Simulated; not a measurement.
# Te2Ru: densities and their differences

Aim: see in Te2Ru how the density differs from that of free atoms, which states sit where, where a hole goes, how the density follows a moved atom, how expansion changes the bonding charge and how the functional moves the density. The geometry is as listed and is not relaxed.

Program: an electronic-structure code. Level of theory: DFT PBE, scalar-relativistic, plane waves, PAW. These are calculated values, not measurements.

## Step 1: The structure to begin with

The structure is orthorhombic, space group Pnnm (No. 58). Conventional cell: a = 5.292 Å, b = 6.404 Å, c = 4.012 Å, α = 90.00°, β = 90.00°, γ = 90.00°. Te (site symmetry m) is surrounded by 3 Ru at 2.62 to 2.64 Å and 1 Te at 2.86 Å. Around Ru (site symmetry 2/m) lie 6 Te at 2.62 to 2.64 Å.

Coordinates:

```
CELL_PARAMETERS angstrom
5.29150 0.00000 0.00000
0.00000 6.40430 0.00000
0.00000 0.00000 4.01180
ATOMIC_POSITIONS crystal
Te 0.21810 0.36760 0.00000
Te 0.78190 0.63240 0.00000
Te 0.71810 0.13240 0.50000
Te 0.28190 0.86760 0.50000
Ru 0.00000 0.00000 0.00000
Ru 0.50000 0.50000 0.50000
```

The structure comes from the Crystallography Open Database.

## Step 2: The base run

input.yaml

```yaml
crystal:
  lattice:
    - [5.2915, 0.0, 0.0]
    - [0.0, 6.4043, 0.0]
    - [0.0, 0.0, 4.0118]
  atoms:
    - { symbol: Te, position: [0.2181, 0.3676, 0.0] }
    - { symbol: Te, position: [0.7819, 0.6324, 0.0] }
    - { symbol: Te, position: [0.7181, 0.1324, 0.5] }
    - { symbol: Te, position: [0.2819, 0.8676, 0.5] }
    - { symbol: Ru, position: [0.0, 0.0, 0.0] }
    - { symbol: Ru, position: [0.5, 0.5, 0.5] }
basis:
  ecutwfc: 420
  fft_grid_basis: typed
kpoints:
  mp_grid: { grid: [6, 4, 6] }
hamiltonian:
  xc: pbe
scf:
  occupations: { method: gaussian, width: 0.05 }
output:
  forces: true
  stress: true
  eigenvalues: true
  bader: true
  write_density: true
  volumetric_format: npy
  elf: true
```

Started as:

```
$ dft run input.yaml --threads 2 --pin off --max-ram 4096MiB --backend cpu --events-out ev --progress --plain --runs-dir out
```

Log, shortened:

```text
Warning: RAYON_NUM_THREADS=2 ignored (pool sized by the plan → 2); use --threads N
[...]
Pseudopotentials: kind: paw
Pseudopotential: Te, paw, valence charge 16, recommended cutoff 420 eV (normal), Te.paw
Pseudopotential: Ru, paw, valence charge 16, recommended cutoff 420 eV (normal), Ru.paw
Functional definition: PBE
[...]
Crystal: 6 atoms, lattice volume = 135.953 Å³
Basis set: ecut = 420 eV, 2665 PW (Γ), exchange–correlation on 72×90×54 points (8 copies of the dense FFT grid, shifted against one another)
Bands: 58, of which v1, the nominal top of the filled ones, is band 48 counted from 1 (47 counted from 0)
Symmetry: 8 space group operations
Space group: Pnnm (ITA 58), of the structure as read, at distance tolerance 5.1e-5 Å
[...]
  atom   3  Te     0.15655824     0.09138210     0.00000000
  atom   4  Te    -0.15655824    -0.09138210    -0.00000000
  atom   5  Ru     0.00000000     0.00000000     0.00000000
  atom   6  Ru     0.00000000     0.00000000    -0.00000000
[...]
--- Stress (GPa, compression-positive) ---
        3.886338      -0.000000       0.000000
       -0.000000       3.922954      -0.000000
        0.000000      -0.000000       3.899982
  P = ⅓ Tr σ = 3.9031 GPa (39.031 kbar)
--- Band table (eV; the first three rows and the last of 48) ---
[...]
--- Bader charges: 6 sites ---
  site symbol  charge [e]  shift [e]
     0     Te      0.0687     0.0010
     1     Te      0.0687     0.0010
     2     Te      0.0687     0.0010
     3     Te      0.0687     0.0010
     4     Ru     -0.1374     0.0019
     5     Ru     -0.1374     0.0019
  estimated error of the sums over rays = 7.2e-4 e
```

Wall time 47 s (2 threads of Intel Xeon Platinum 8259CL at 2.50GHz (Skylake/Cascade Lake), shared host); peak memory 0.64 GiB.

## Step 3: Density, ELF and deformation density

Density in a lattice plane of the grid's cell (edges 5.29 and 6.40 Å, at 0.000 of the third edge), which holds Te and Ru.

Ten even steps from ' ' (0.03 e/Å³) to '@' (15.55 e/Å³):
```
++==::                              ::==
::::..                              ....
                                        
                                        
                              ....      
                            ::==++--..  
                          ..++@@@@**::  
                          ..==%%%%++..  
                            ..----::    
                                        
      ::----..                          
    ..++%%%%==..                        
    ::**@@@@++..                        
    ..--++==::                          
        ....                            
                                        
                                        
::....                              ..::
++==::                              ::==
**++--..                          ..--++
```
Columns run along the first of these edges and rows up along the second, over one cell in 20 and 20 even steps from the bottom left corner. Atoms in the plane (fractional): Te at (0.22, 0.37), Te at (0.78, 0.63), Ru at (0.00, 0.00).

ELF in the same plane.

Ten even steps from ' ' (0.01) to '@' (0.70):
```
##@@@@##==----::..        ::----==**@@%%
%%@@##==----::..        ..::====----++**
======----::::..        ::++**##**==----
==----::::....        ::++**####%%%%##++
##==::....          ..==******++++**##%%
##++::            ..--++**++--....::++##
**++::..          ..--****==..      --**
##**==--------::....--++**==..      --**
%%%%##********++--::::==****==::::--++##
@@%%##**********++--::--++**********##%%
%%##++--::::==****==::::--++********##%%
##**--      ..==**++--....::--------==**
****--      ..==****--..          ..::++
####++::....--++**++--..            ::++
##%%##**++++******==..          ....::==
==++##%%%%####**++::        ....::::----
==----==**##**++::        ..::::----====
%%**++----====::..        ..::----==##@@
##%%@@**==----::        ..::----==##@@@@
..**@@%%==----::..      ..::----==%%@@**
```
Columns run along the first of these edges and rows up along the second, over one cell in 20 and 20 even steps from the bottom left corner. Atoms in the plane (fractional): Te at (0.22, 0.37), Te at (0.78, 0.63), Ru at (0.00, 0.00).

Both are smooth fields of the valence electrons: close to the nuclei they are not physical.

Outside the cores ELF peaks at 0.70 on the Te–Te line, 1.4 Å from Te; 0.65 beside Te, off the lines to its neighbours, 1.2 Å from Te; 0.60 on the Te–Ru line, 1.2 Å from Te.

The reference for the deformation density is the superposition of neutral spherical atoms (taken from a run stopped after its first cycle, not shown).

Deformation density: the crystal less neutral atoms. These are valence pseudo-densities (PAW): inside the atomic spheres they are not the true ones.

Deformation density in a lattice plane of the grid's cell (edges 5.29 and 6.40 Å, at 0.000 of the third edge), which holds Te and Ru.

Ten even steps from '0' (-334.76 × 10⁻³ e/Å³) to '9' (237.11 × 10⁻³ e/Å³):
```
49866665555555666640
48766665555555666520
56666655555555566665
66666555555555566777
66655555555544555666
55555555555544555555
55555555555544566555
56555555555555566555
66655455555555555556
76654455555555544566
66555555555555545566
55556655555555555556
55556654455555555555
55555554455555555555
66665554455555555566
67776655555555556666
55666655555555566666
40256665555555666678
40466665555555666689
36976665555555666796
```
Columns run along the first of these edges and rows up along the second, over one cell in 20 and 20 even steps from the bottom left corner. Atoms in the plane (fractional): Te at (0.22, 0.37), Te at (0.78, 0.63), Ru at (0.00, 0.00).

Describe the bonding charge.

Ru–Te (2.62 Å): Δρ is +0.09 e/Å³ at the midpoint, where it peaks: charge gathers in the bond, as in covalent bonding. Te–Te (2.86 Å): Δρ is +0.08 e/Å³ at the midpoint, where it peaks: covalent bond charge. Outside the cores the largest gain is 0.1 e/Å³, 1.2 Å from a Te nucleus, and the largest loss 0.09 e/Å³, at the edge of the Ru core regions. The rearranged charge, half the integral of |Δρ|, is about 0.30 e an atom. Bader charges: Te +0.07 and Ru −0.14 e.

Does the calculation give a gap?

It is gapped, with a Kohn–Sham gap of 0.30 eV on the k-point mesh.

## Step 4: Densities by energy window

The windows are set from the levels of the base run, in eV from its Fermi level.

Edit input.yaml of step 2 so:

```diff
@@ -21,9 +21,26 @@
   occupations: { method: gaussian, width: 0.05 }
+  n_extra_bands: 6
 output:
   forces: true
-  stress: true
+  stress: false
   eigenvalues: true
-  bader: true
-  write_density: true
+  bader: false
+  write_density: false
   volumetric_format: npy
-  elf: true
+  band_densities:
+    - { e_range: [-0.75, -0.14] }
+    - { e_range: [0.14, 0.75] }
+    - { e_range: [-6.84, -4.55] }
+    - { e_range: [-4.55, -2.27] }
+    - { e_range: [-14.3, -10.61] }
+  dos:
+    e_range: [-30, 8]
+    de: 0.02
+    method: { smearing: { sigma: 0.03, scheme: gaussian } }
+    projected: { site_lists: { Ru: [Ru], Te: [Te] } }
+checkpoint:
+  read: start.run
+  write: ck
+  compress: false
+  write_wavefunctions: false
+  write_every: 100000
```

Started as:

```
$ dft run input.yaml --threads 2 --pin off --max-ram 4096MiB --backend cpu --events-out ev --progress --plain --runs-dir out
```

Log, shortened:

```text
Warning: RAYON_NUM_THREADS=2 ignored (pool sized by the plan → 2); use --threads N
scf.n_extra_bands = 6 over 48 filled bands (N_el = 96.0): the run solves 54 bands
[...]
[... 4 set-up lines as earlier in the session ...]
[...]
Crystal: 6 atoms, lattice volume = 135.953 Å³
[...]
--- Band densities, each state counted as filled ---
  window                                       electrons  max residual (eV)  cut levels
  e_range: [-0.75, -0.14]                       0.861111             2.2e-6           0
  e_range: [0.14, 0.75]                         1.194444             3.1e-6           0
  e_range: [-6.84, -4.55]                       8.013889             2.3e-6           0
  e_range: [-4.55, -2.27]                      12.083333             2.4e-6           0
  e_range: [-14.3, -10.61]                      8.000000             2.3e-6           0
```

It took 12 s on 2 threads of Intel Xeon Platinum 8259CL at 2.50GHz (Skylake/Cascade Lake), shared host; peak memory 0.63 GiB.

```csv
window (eV from the valence-band maximum),what it holds,electrons a cell,main Löwdin character
−14.2 to −10.5 eV,a separate group of bands,8.00,Te 5s (80 %)
−6.7 to −4.4 eV,the lower third of the upper valence band,8.01,Te 5p (70 %) and Ru 4d (20 %)
−4.4 to −2.1 eV,the middle third of the upper valence band,12.08,Te 5p (55 %) and Ru 4d (40 %)
−0.6 to 0.0 eV,the top of the valence band,0.86,Te 5p (50 %) and Ru 4d (50 %)
+0.3 to +0.9 eV,the bottom of the conduction band,1.19,"Ru 4d (50 %), Te 5p (35 %) and Te 5s (15 %)"
```

Density of the top of the valence band, scaled to one electron a cell, in a lattice plane of the grid's cell (edges 5.29 and 6.40 Å, at 0.000 of the third edge), which holds Te and Ru.

Ten even steps from ' ' (0.03 × 10⁻³ per Å³) to '@' (130.88 × 10⁻³ per Å³):
```
--%%@@==..                        ....  
  ----::                                
                                        
                                        
                                        
                                        
                                        
                                        
                                        
                                        
                                        
                                        
                                        
                                        
                                        
                                        
                                        
                                  ::----
--  ....                        ..==@@%%
@@%%##==..                      ..==##%%
```
Columns run along the first of these edges and rows up along the second, over one cell in 20 and 20 even steps from the bottom left corner. Atoms in the plane (fractional): Te at (0.22, 0.37), Te at (0.78, 0.63), Ru at (0.00, 0.00).

Projected on a minimal set of atomic orbitals (Löwdin), they are Te 5p (50 %) and Ru 4d (50 %). In space (atomic cells sized by Bader volumes) the density divides as Ru about 50 % and Te about 50 %. 

(Continued in part 2 of 3.)
